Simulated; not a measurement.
**Zr under changes of volume**

One of the cells (23.719 Å³/atom); the others are scaled copies at fixed shape and fractional positions:

```
Zr
1.0
    -1.81000    1.81000    1.81000
     1.81000   -1.81000    1.81000
     1.81000    1.81000   -1.81000
Zr
1
Direct
  0.00000 0.00000 0.00000
```

This isn't the form of Zr at room conditions, which is hcp.

* Program: an electronic-structure code
* Functional: r2SCAN
* Potentials or basis: all-electron LAPW, scalar-relativistic
* Cutoff: 178 eV (chosen from the basis error)
* Basis error allowed: 0.001 eV/atom
* k mesh: 10 × 10 × 10
* Occupations: fermi-dirac, width 0.05 eV
* Spin: no spin polarisation

```csv
volume (Å³/atom),energy over the lowest point (meV/atom),pressure (GPa)
22.296,4.01,2.3
22.770,0.00,0.5
23.245,?,?
23.719,6.47,-2.8
24.193,16.73,-4.3
24.668,31.40,-5.7
25.142,50.17,-6.9
```

Problem. What does the run at 23.245 Å³/atom give?

Solution. Energy over the lowest point 0.85 meV/atom; pressure -1.2 GPa.

Worked out: A Birch-Murnaghan fit of order 3 (a polynomial in V^(-2/3)) to the other rows has its minimum at 22.92 Å³/atom with B0 = V·E''(V) = 80 GPa (rough, since the energies scatter). It gives 0.86 meV/atom at 23.245 Å³/atom, against the run's 0.85, and -dE/dV = -1.1 GPa, against -1.2.

Energies are extrapolated to zero smearing.

Timing: 7 timed runs behind this (r2SCAN single point) took 4.4 to 7.2 s of wall time each (median 5.2 s), on one thread of Intel Xeon Platinum 8259CL (Skylake/Cascade Lake). Launch command: `dft run input.yaml --threads 1 --pin off --max-ram 3072MiB --backend cpu --events-out ev --progress --plain --runs-dir out`. The hosts were shared with other jobs. The program was a development build.
